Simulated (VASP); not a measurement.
The system is SnS.

```
Sn S
1.0
     0.00000    2.90000    2.90000
     2.90000    0.00000    2.90000
     2.90000    2.90000    0.00000
Sn S
1 1
Direct
  0.50000 0.50000 0.50000
  0.00000 0.00000 0.00000
```

Measurements of this composition are mostly on another form, of space group No. 62.

* Program: VASP 6.6.1
* Task: relaxation of cell and atoms
* Functional: PBEsol
* Potentials or basis: VASP PAW PBE potentials, release 64 (Sn_d, S)
* Cutoff: 600 eV
* k mesh: 8 × 8 × 8
* Occupations: gaussian, width 0.02 eV
* Spin: no spin polarisation

At the start: pressure -1.7 GPa; volume 24.39 Å³/atom.

How do energy, volume and symmetry change on relaxing?

Over 3 steps the energy falls by 4.2 meV/atom and the volume is 23.65 Å³/atom (-3.0 %); space group Fm-3m (No. 225, to 0.05 Å).

The path:
```
step  energy change (eV)  largest force (eV/Å)  pressure (GPa)  volume (Å³)
   1              0.0000                0.0000           -1.74        48.78
   2             -0.0077                0.0000            0.51        46.93
   3             -0.0083                0.0000            0.00        47.30
```

Final structure:
```
Sn S
1.0
     0.00000    2.87046    2.87046
     2.87046    0.00000    2.87046
     2.87046    2.87046    0.00000
Sn S
1 1
Direct
  0.50000 0.50000 0.50000
  0.00000 0.00000 0.00000
```

Caveat: the PAW data sets were made with another functional, which shifts forces and pressure a little.

Timing: the PBEsol cell relaxation behind this (2 atoms in its input) took 85 s of wall time on one MPI rank of AMD EPYC 7R13 (Zen 3). Command: `mpirun -np 1 vasp_std > vasp.out`. The host was shared with other jobs, which can slow a run.
